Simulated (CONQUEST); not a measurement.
NbGeSb:

```
CELL_PARAMETERS angstrom
3.73531 0.00000 0.00000
0.00000 3.73531 0.00000
0.00000 0.00000 8.25800
ATOMIC_POSITIONS crystal
Sb 0.00000 0.50000 0.38642
Sb 0.50000 0.00000 0.61358
Nb 0.00000 0.50000 0.75486
Nb 0.50000 0.00000 0.24514
Ge 0.50000 0.50000 0.00000
Ge 0.00000 0.00000 0.00000
```

The cell comes from a database or a generator and needn't be the stable form of this composition.

```yaml
Program: CONQUEST 1.3
Task: single point
Functional: PBE
Potentials_or_basis: PseudoDojo NC PBE, DZP, grid cutoff 120 Ha
k_mesh: 7 × 7 × 4
Occupations: fermi-dirac, width 0.05 eV
Spin: no spin polarisation
```

On this cell: pressure 3.4 GPa; largest force 0.087 eV/Å; band gap on the k mesh none (metal or under the smearing width).

The same run follows on a disturbed copy (atoms moved at random, drawn with an rms of 0.05 Å):

```xyz
6
Lattice="3.7353 0.0000 0.0000 0.0000 3.7353 0.0000 0.0000 0.0000 8.2580" Properties=species:S:1:pos:R:3 pbc="T T T"
Sb    3.7214    1.9015    3.2406
Sb    1.8475    0.0322    5.0604
Nb    3.7189    1.8324    6.2564
Nb    1.9337    0.0309    2.0097
Ge    1.8055    1.8278    8.2116
Ge    0.0015    0.0045    8.2488
```

Question: What does the disturbed cell give?

Answer: The energy (extrapolated to zero smearing) moves by +18.5 meV/atom; pressure 3.9 GPa; largest force 0.940 eV/Å; band gap on the k mesh none (metal or under the smearing width).

Forces in eV/Å, atoms in the order of the input:
```
Sb   0.468 -0.080 -0.590
Sb   0.097 -0.404  0.167
Nb  -0.202  0.544 -0.740
Nb  -0.746 -0.122  0.371
Ge   0.587  0.384  0.541
Ge  -0.177 -0.356  0.246
```

Stress tensor (GPa, compression positive):
```
4.04 0.03 0.62
0.03 3.62 0.05
0.62 0.05 4.05
```

Caveats: the basis of atomic orbitals isn't converged, which shifts pressures, moduli and gaps.

Of two timed runs behind this (PBE single point), the shorter took 96 s of wall time and the longer 2.3 min, on one thread of AMD EPYC 9R45 (Zen 5). Launch command: `OMP_NUM_THREADS=1 Conquest`. The hosts were shared with other jobs.
